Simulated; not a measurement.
A crystal relaxed with r2SCAN in a plane-wave code has space group Cmcm (No. 63) and a = 3.872 Å, b = 10.260 Å, c = 10.297 Å.

```
atom  site       x       y       z
  Xx    4c  0.5000  0.3033  0.2500
  Xx    8f  0.0000  0.1333  0.4400
   N    8f  0.5000  0.4530  0.3813
   N    8f  0.0000  0.3079  0.5741
   N    4c  0.5000  0.2630  0.7500
```

With r2SCAN the valence top lies at Σ₀–Γ (0.51 of the way from Σ₀) and the conduction bottom at Y, 1.59 eV higher; the smallest vertical gap, at Γ–Y (0.50 of the way from Γ), is 1.84 eV. With HSE06 the valence top lies at Σ₀–Γ (0.51 of the way from Σ₀) and the conduction bottom at Y, 2.26 eV higher; the smallest vertical gap, at Γ–Y (0.50 of the way from Γ), is 2.48 eV. The PBE gap is indirect, 1.26 eV (Σ₀–Γ (0.50 of the way from Σ₀) to Y), below the direct gap of 1.51 eV at Γ–Y (0.60 of the way from Γ). Meshes: r2SCAN 8×8×4, HSE06 4×4×2, PBE 8×8×4. r2SCAN's ε∞ is 9.6 along x and y, 9.1 along z.

**Question.** Which element is Xx?
A. Sb
B. V
C. Nb
D. Ta

**Answer.** D. Xx is Ta: a 16-atom cell of Ta3N5 (Cmcm) from a materials database. Around Ta lie 6 N at 2.05–2.14 Å; around Ta lie 6 N at 1.95–2.26 Å; around N lie 3 Ta at 1.95–2.05 Å; around N lie 4 Ta at 2.03–2.26 Å; around N lie 4 Ta at 2.05–2.23 Å.

No spin polarisation and no zero-point or thermal motion.

No spin-orbit coupling is included; it can move band edges with weight on the heavy atoms by tenths of an eV.

Where an edge lies off the special points, it is a point of the mesh or the k point where a search put PBE's edge or least direct gap, reused for the other functionals, whose own edges may lie a little apart; PBE's own value is read along its path and can be a few hundredths of an eV high.

The meshes of the hybrids are coarse, so their gaps aren't converged to the digits shown.

For a response run the program warns that the ground state's bands aren't all converged, so ε∞ carries an extra error.

Time and hardware: 7 timed runs behind this (inputs of 16 atoms) took 11 s to 3.8 min of wall time each (median 27 s), on one NVIDIA H100 GPU, with 2 threads of AMD EPYC 7R13 (Zen 3). For example: r2SCAN single point, 11 s; PBE band structure, 21 s; PBE relaxation, 23 s; r2SCAN relaxation, 27 s; HSE06 single point, 97 s. Each time covers all that its run computed. The hosts were shared with other jobs. The program was a development build.
